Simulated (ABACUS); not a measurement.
# NiPt (P4/mmm) in ABACUS: a series of runs

The runs below take NiPt through equation of state, with TPSS.

Everything below comes from runs of ABACUS 3.10.1. Logs are shortened: lines on timing, memory, paths and dates and some standing lists are left out, and cuts for length are marked.

## 1. Starting point

Symmetry: P4/mmm, No. 123, tetragonal system. The conventional cell has a = 2.710 Å, b = 2.710 Å, c = 3.578 Å, α = 90.00°, β = 90.00°, γ = 90.00°. Around Pt (site symmetry 4/mmm) lie 8 Ni at 2.62 Å and 4 Pt at 2.71 Å. Ni (site symmetry 4/mmm) has 8 Pt at 2.62 Å and 4 Ni at 2.71 Å as nearest neighbours.

The cell comes from a database or a generator and needn't be the stable form of this composition.

## 2. Equation of state, TPSS, collinear spin, ferromagnetic start, 12.35 Å³/atom (volume scaled by 0.94)

INPUT reads:

```
INPUT_PARAMETERS
suffix              NiPt
calculation         scf
basis_type          pw
pseudo_dir          ./
symmetry            1
dft_functional      MGGA_X_TPSS+MGGA_C_TPSS
ecutwfc             98
pseudo_rcut         7
nspin               2
nbands              23
ks_solver           dav
smearing_method     fd
smearing_sigma      0.00367493
scf_thr             1e-08
scf_nmax            100
mixing_type         broyden
mixing_beta         0.4
cal_force           1
cal_stress          1
mixing_tau          1
kpar                4
```

STRU reads:

```
ATOMIC_SPECIES
Pt 195.0840 Pt_ONCV_PBE-1.2.upf
Ni 58.6934 Ni_ONCV_PBE-1.2.upf

LATTICE_CONSTANT
1.8897261246

LATTICE_VECTORS
2.6546193778 0.0000000000 0.0000000000
0.0000000000 2.6546193778 0.0000000000
0.0000000000 0.0000000000 3.5052725645

ATOMIC_POSITIONS
Cartesian

Pt
0.0
1
0.0000000000 0.0000000000 0.0000000000 1 1 1 mag 0

Ni
0.0
1
1.3273096889 1.3273096889 1.7526362822 1 1 1 mag 1
```

KPT reads:

```
K_POINTS
0
Gamma
7 7 6 0 0 0
```

Potentials or basis: SG15 ONCV 1.2 PBE, plane waves.

On the command line:

```bash
$ OMP_NUM_THREADS=1 mpirun -np 4 abacus > log
```

running log:

```text
ABACUS v3.10.1

               Atomic-orbital Based Ab-initio Computation at UStc

 ------------------------------------------------------------------------------------

 READING GENERAL INFORMATION
                           global_out_dir = OUT.NiPt/
                           global_in_card = INPUT
                               pseudo_dir = ./
                              orbital_dir =
                                    DSIZE = 4
                                    GSIZE = 1

 READING UNITCELL INFORMATION
                                    ntype = 2
                  lattice constant (Bohr) = 1.88973
              lattice constant (Angstrom) = 1

 READING ATOM TYPE 1
                               atom label = Pt
                      L=0, number of zeta = 1
                      L=1, number of zeta = 1
                      L=2, number of zeta = 1
             number of atom for this type = 1
               magnetization of element 1 = 0

 READING ATOM TYPE 2
                               atom label = Ni
                      L=0, number of zeta = 1
                      L=1, number of zeta = 1
                      L=2, number of zeta = 1
             number of atom for this type = 1
               magnetization of element 2 = 1

                        TOTAL ATOM NUMBER = 2
CARTESIAN COORDINATES ( UNIT =       1.889726124600 Bohr ).
    atom                   x                   y                   z     mag                  vx                  vy                  vz
tauc_Pt1            0.0000000000        0.0000000000        0.0000000000  0.0000        0.0000000000        0.0000000000        0.0000000000
tauc_Ni1            1.3273096889        1.3273096889        1.7526362822  1.0000        0.0000000000        0.0000000000        0.0000000000

                          Volume (Bohr^3) = 166.695
                             Volume (A^3) = 24.7016

 Lattice vectors: (Cartesian coordinate: in unit of a_0)
             +2.65462                  +0                  +0
                   +0            +2.65462                  +0
                   +0                  +0            +3.50527
 Reciprocal vectors: (Cartesian coordinate: in unit of 2 pi/a_0)
            +0.376702                  -0                  +0
                   -0           +0.376702                  -0
                   +0                  -0           +0.285285
 The esolver type has been set to : ksdft_pw

                PAO radial cut off (Bohr) = 7

 Read in pseudopotential file is Pt_ONCV_PBE-1.2.upf
                     pseudopotential type = NC
          exchange-correlation functional = PBE
                 nonlocal core correction = 0
                        valence electrons = 18
                                     lmax = 3
                           number of zeta = 0
                     number of projectors = 8
                           L of projector = 0
                           L of projector = 0
                           L of projector = 1
                           L of projector = 1
                           L of projector = 2
                           L of projector = 2
[... 181 lines left out ...]
 projector 2 L=0
 projector 3 L=1
 projector 4 L=1
 projector 5 L=2
 projector 6 L=2
 projector 7 L=3
 projector 8 L=3
 Ni non-local projectors:
 projector 1 L=0
 projector 2 L=0
 projector 3 L=1
 projector 4 L=1
 projector 5 L=2
 projector 6 L=2
      TOTAL NUMBER OF NONLOCAL PROJECTORS = 50

 Init Non-Local PseudoPotential table :
 Init Non-Local-Pseudopotential done.

                                     npwx = 2751

 -------------------------------------------
 SELF-CONSISTENT
 -------------------------------------------
                                 init_chg = atomic

 PW ALGORITHM --------------- ION=   1  ELEC=   1--------------------------------
 Notice: Threshold on eigenvalues was too large.
 hsover_error=0.36 > DRHO=0.31537
 Origin diag ethr = 0.01
 New diag ethr = 0.000876027
          total magnetism (Bohr mag/cell) = 0.552569
       absolute magnetism (Bohr mag/cell) = 0.564879
                        nelec for spin up = 18.2763
                      nelec for spin down = 17.7237

 Density error is 0.313318609128
                          Error Threshold = 0.000876027475219
----------------------------------------------------------
     Energy           Rydberg                 eV
----------------------------------------------------------
 E_KohnSham     -550.4644023220      -7489.4524177434
 E_Harris       -548.2179017468      -7458.8872093602
 E_Fermi        1.7236541792         23.4515182187
----------------------------------------------------------
[... 167 lines left out ...]
 Density error is 9.62197083384e-09
                          Error Threshold = 1.22525366826e-10
----------------------------------------------------------
     Energy           Rydberg                 eV
----------------------------------------------------------
 E_KohnSham     -550.6769356082      -7492.3440814513
 E_KS(sigma->0) -550.6763130138      -7492.3356106192
 E_Harris       -550.6761957326      -7492.3340149262
 E_band         -24.4246422212       -332.3143058202
 E_one_elec     -183.6716900877      -2498.9815464824
 E_Hartree      114.7969605493       1561.8927765512
 E_xc           -53.3536999531       -725.9143287443
 E_Ewald        -428.4472609279      -5829.3240411117
 E_entropy(-TS) -0.0012451889        -0.0169416641
 E_descf        0.0000000000         0.0000000000
 E_exx          0.0000000000         0.0000000000
 E_Fermi        1.7194949340         23.3949287846
----------------------------------------------------------

 charge density convergence is achieved
 final etot is -7492.3440815 eV
 EFERMI = 23.394928785 eV

 STATE ENERGY(eV) AND OCCUPATIONS    NSPIN == 2
SPIN UP :
 1/10 kpoint (Cartesian) = 0.0000 0.0000 0.0000 (2741 pws)
       1       -80.5133     0.00340136
       2       -75.9453     0.00340136
       3       -41.0123     0.00340136
       4       -40.8847     0.00340136
       5       -40.8847     0.00340136
       6       -30.0747     0.00340136
[... 140 lines left out ...]
      22        34.5518        0.00000
      23        36.0262        0.00000

[... levels at 14 further k points ...]

------------------------------------------------------------------------------------------
 TOTAL-FORCE (eV/Angstrom)
------------------------------------------------------------------------------------------
                       Pt1         0.0000000000         0.0000000000         0.0000000000
                       Ni1         0.0000000000         0.0000000000         0.0000000000
------------------------------------------------------------------------------------------

----------------------------------------------------------------
 TOTAL-STRESS (KBAR)
----------------------------------------------------------------
       167.1182306426         0.0000000000        -0.0000000000
         0.0000000000       167.1182306426         0.0000000000
        -0.0000000000         0.0000000000       192.4031877314
----------------------------------------------------------------
 TOTAL-PRESSURE: 175.546550 KBAR

 --------------------------------------------
 !FINAL_ETOT_IS -7492.3440814512587167 eV
 --------------------------------------------
```

stdout:

```text
ABACUS v3.10.1

               Atomic-orbital Based Ab-initio Computation at UStc

 dft_functional readin is: MGGA_X_TPSS+MGGA_C_TPSS
 dft_functional in pseudopot file is: PBE
 Please make sure this is what you need
[... 46 lines left out ...]
----------------------------------------------------------------
 TOTAL-STRESS (KBAR)
----------------------------------------------------------------
       167.1182306426         0.0000000000        -0.0000000000
         0.0000000000       167.1182306426         0.0000000000
        -0.0000000000         0.0000000000       192.4031877314
----------------------------------------------------------------
 TOTAL-PRESSURE: 175.546550 KBAR
```

It took 36 s on 4 MPI ranks of Intel Xeon 6975P-C (Granite Rapids), shared host; peak memory 0.48 GiB.

Results:

```
Free energy            : -7492.3441 eV
Pressure               : 17.6 GPa
Band gap on the k mesh : none (metal or under the smearing width)
Net moment             : 0.97 μB per cell
Absolute moment        : 1.05 μB per cell
```

Caveat: the potentials were made for another functional, which shifts forces and pressure.

## 3. Equation of state, TPSS, collinear spin, ferromagnetic start, 12.88 Å³/atom (volume scaled by 0.98)

INPUT is that of step 2.

STRU reads:

```
ATOMIC_SPECIES
Pt 195.0840 Pt_ONCV_PBE-1.2.upf
Ni 58.6934 Ni_ONCV_PBE-1.2.upf

LATTICE_CONSTANT
1.8897261246

LATTICE_VECTORS
2.6917517307 0.0000000000 0.0000000000
0.0000000000 2.6917517307 0.0000000000
0.0000000000 0.0000000000 3.5543037059

ATOMIC_POSITIONS
Cartesian

Pt
0.0
1
0.0000000000 0.0000000000 0.0000000000 1 1 1 mag 0

Ni
0.0
1
1.3458758654 1.3458758654 1.7771518530 1 1 1 mag 1
```

KPT is that of step 2.

Potentials or basis: SG15 ONCV 1.2 PBE, plane waves.

On the command line:

```bash
$ OMP_NUM_THREADS=1 mpirun -np 4 abacus > log
```

Run time: 83 s. Hardware: 4 MPI ranks of Intel Xeon 6975P-C (Granite Rapids), shared host; peak memory 0.52 GiB.

Results (log left out):

```yaml
Free_energy: -7492.4332 eV
Pressure: 5.4 GPa
Band_gap_on_the_k_mesh: none (metal or under the smearing width)
Net_moment: 1.02 μB per cell
Absolute_moment: 1.11 μB per cell
```

Caveat: the potentials were made for another functional, which shifts forces and pressure.

## 4. Equation of state, TPSS, collinear spin, ferromagnetic start, 13.40 Å³/atom (volume scaled by 1.02)

INPUT is that of step 3.

STRU reads:

```
ATOMIC_SPECIES
Pt 195.0840 Pt_ONCV_PBE-1.2.upf
Ni 58.6934 Ni_ONCV_PBE-1.2.upf

LATTICE_CONSTANT
1.8897261246

LATTICE_VECTORS
2.7278869383 0.0000000000 0.0000000000
0.0000000000 2.7278869383 0.0000000000
0.0000000000 0.0000000000 3.6020181741

ATOMIC_POSITIONS
Cartesian

Pt
0.0
1
0.0000000000 0.0000000000 0.0000000000 1 1 1 mag 0

Ni
0.0
1
1.3639434692 1.3639434692 1.8010090870 1 1 1 mag 1
```

KPT is that of step 3.

On the command line:

```bash
$ OMP_NUM_THREADS=1 mpirun -np 4 abacus > log
```

Wall time 95 s (4 MPI ranks of Intel Xeon 6975P-C (Granite Rapids), shared host); peak memory 0.52 GiB.

It converged, with:

```yaml
Free_energy: -7492.4368 eV
Pressure: -4.0 GPa
Band_gap_on_the_k_mesh: none (metal or under the smearing width)
Net_moment: 1.10 μB per cell
Absolute_moment: 1.19 μB per cell
```

Caveat: the potentials were made for another functional, which shifts forces and pressure.

## 5. Equation of state, TPSS, collinear spin, ferromagnetic start, 13.93 Å³/atom (volume scaled by 1.06)

INPUT is that of step 4.

STRU reads:

```
ATOMIC_SPECIES
Pt 195.0840 Pt_ONCV_PBE-1.2.upf
Ni 58.6934 Ni_ONCV_PBE-1.2.upf

LATTICE_CONSTANT
1.8897261246

LATTICE_VECTORS
2.7630893621 0.0000000000 0.0000000000
0.0000000000 2.7630893621 0.0000000000
0.0000000000 0.0000000000 3.6485009547

ATOMIC_POSITIONS
Cartesian

Pt
0.0
1
0.0000000000 0.0000000000 0.0000000000 1 1 1 mag 0

Ni
0.0
1
1.3815446810 1.3815446810 1.8242504774 1 1 1 mag 1
```

KPT is that of step 4.

On the command line:

```bash
$ OMP_NUM_THREADS=1 mpirun -np 4 abacus > log
```

Run time: 82 s. Hardware: 4 MPI ranks of Intel Xeon 6975P-C (Granite Rapids), shared host; peak memory 0.52 GiB.

The run converged. Its results:

```
Free energy            : -7492.3857 eV
Pressure               : -11.4 GPa
Band gap on the k mesh : none (metal or under the smearing width)
Net moment             : 1.20 μB per cell
Absolute moment        : 1.30 μB per cell
```

Caveat: the potentials were made for another functional, which shifts forces and pressure.

## 6. Equation of state, TPSS, collinear spin, ferromagnetic start

Potentials or basis: SG15 ONCV 1.2 PBE, plane waves.

This step only gathers the single runs of the series.

What came out:

| Item | Value |
| --- | --- |
| Equilibrium volume | 13.16 Å³/atom (rough: see the caveat) |
| Bulk modulus at fixed shape and positions | 256 GPa (rough) |

Energy against volume, from the lowest point:
```csv
volume (Å³/atom),energy (meV/atom)
12.351,46.34
12.876,1.76
13.402,0.00
13.928,25.53
```

Caveat: the fit is doubtful: noisy points or a state that changes with volume; the cell was scaled at fixed shape and fractional positions, which overstates the stiffness of a crystal with free parameters, most of all of layers and chains; the potentials were made for another functional, which shifts forces and pressure. The run has no spin-orbit coupling, so splittings on Pt are missing.
